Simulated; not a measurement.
Starting structure of a cell relaxation (symmetry kept):

```
Zr Zn
1.0
     0.00000    3.69845    3.69845
     3.69845    0.00000    3.69845
     3.69845    3.69845    0.00000
Zr Zn
2 4
Direct
  0.50000 0.50000 0.50000
  0.75000 0.75000 0.75000
  0.12500 0.12500 0.12500
  0.62500 0.12500 0.12500
  0.12500 0.12500 0.62500
  0.12500 0.62500 0.12500
```

Level of theory: DFT r2SCAN, scalar-relativistic, plane waves, PAW.

Plane waves to 500 eV, a k mesh through Γ of 8×8×8 on the computed 6-atom cell and Gaussian smearing (0.10 eV); no spin polarisation.

Problem. What does it relax to?

Solution. The volume drops by 0.37 Å³/atom to 16.50 Å³/atom, and the energy falls by 2.9 meV/atom. Final structure:
```cif
data_structure
_symmetry_space_group_name_H-M 'P 1'
_symmetry_Int_Tables_number 1
_cell_length_a 5.1922
_cell_length_b 5.1922
_cell_length_c 5.1922
_cell_angle_alpha 60.000
_cell_angle_beta 60.000
_cell_angle_gamma 60.000
_cell_volume 98.98
loop_
_atom_site_label
_atom_site_type_symbol
_atom_site_fract_x
_atom_site_fract_y
_atom_site_fract_z
_atom_site_occupancy
Zr1 Zr 0.50000 0.50000 0.50000 1
Zr2 Zr 0.75000 0.75000 0.75000 1
Zn1 Zn 0.12500 0.12500 0.12500 1
Zn2 Zn 0.62500 0.12500 0.12500 1
Zn3 Zn 0.12500 0.12500 0.62500 1
Zn4 Zn 0.12500 0.62500 0.12500 1
```

The r2SCAN cell relaxation behind this (6 atoms in its input) took 71 s of wall time on one thread (processor not recorded). The program was a development build.
